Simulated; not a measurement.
## Density of states of PtS

Space group P4_2/mmc (No. 131). a = 3.494 Å, b = 3.494 Å, c = 6.116 Å, α = 90.00°, β = 90.00°, γ = 90.00°
```tsv
atom	site	symmetry	x	y	z
Pt	2c	mmm.	0.5000	0.0000	0.5000
S	2e	-4m2	0.0000	0.0000	0.7500
```

The runs use the primitive cell with vectors (3.494, 0.000, 0.000), (0.000, 3.494, 0.000), (0.000, 0.000, 6.116) Å, to which the k mesh refers.

Structure from Materials Project entry mp-288 (possibly hypothetical), not relaxed further.

Spin–orbit coupling is left out, though it moves levels of the heavy atoms by tenths of an eV or more.

All numbers below come from an electronic-structure code, DFT, r2SCAN, all-electron LAPW, scalar-relativistic.

The runs use a Γ-centred 8×8×5 k mesh, Fermi–Dirac smearing of 0.01 eV, basis error target 1 meV/atom, no spin polarisation.

**Question.** Which of the resolved shells contributes most in the top eV of the valence band?

**Answer.** Pt 5d, with 63 % of all states there; S 3p follows with 28 %.

**Question.** Where is the centre of the filled Pt 5d states between -14 eV and the top of the filled states?

**Answer.** -2.98 eV from the valence-band top.

**Question.** Tabulate the density of states.

**Answer.** States per eV and cell, averaged over 0.6 eV, from -5.8 to 3.6 eV, with energies (bin centres) from the valence-band top; empty bins are left out. The partial columns, the largest 4 alone, are projections on Löwdin-orthogonalised atomic shells (those that the program's projection atoms carry: the occupied ones and, for some elements, an empty d or f shell; other empty shells have no column), summed over atoms of an element. Weights on diffuse s and p shells depend on that basis and aren't pure angular character.
```
E (eV)  total  Pt 5d  S 3p  Pt 6s  S 3s
  -5.6   3.01   1.03  1.79   0.08  0.06
  -5.0   2.31   0.85  1.36   0.04  0.03
  -4.4   2.32   1.00  1.20   0.04  0.04
  -3.8   2.29   1.01  1.16   0.02  0.06
  -3.2   2.29   1.83  0.36   0.05  0.02
  -2.6   7.88   7.25  0.27   0.23  0.03
  -2.0   6.97   5.88  0.61   0.30  0.08
  -1.4   4.91   3.11  1.33   0.34  0.04
  -0.8   4.09   2.49  1.25   0.25  0.02
  -0.2   1.03   0.72  0.17   0.12  0.00
   1.0   0.20   0.12  0.04   0.00  0.04
   1.6   1.51   0.71  0.48   0.03  0.18
   2.2   2.01   0.74  0.77   0.08  0.13
   2.8   2.43   0.77  1.08   0.06  0.06
   3.4   1.14   0.32  0.51   0.04  0.02
```

Run time: the run behind this (4 atoms in its input) needed 2.1 min on one thread (processor not recorded). The command was `dft run input.yaml --threads 1 --pin off --max-ram 3072MiB --backend cpu --events-out ev --progress --plain --runs-dir out`. The program was a development build.
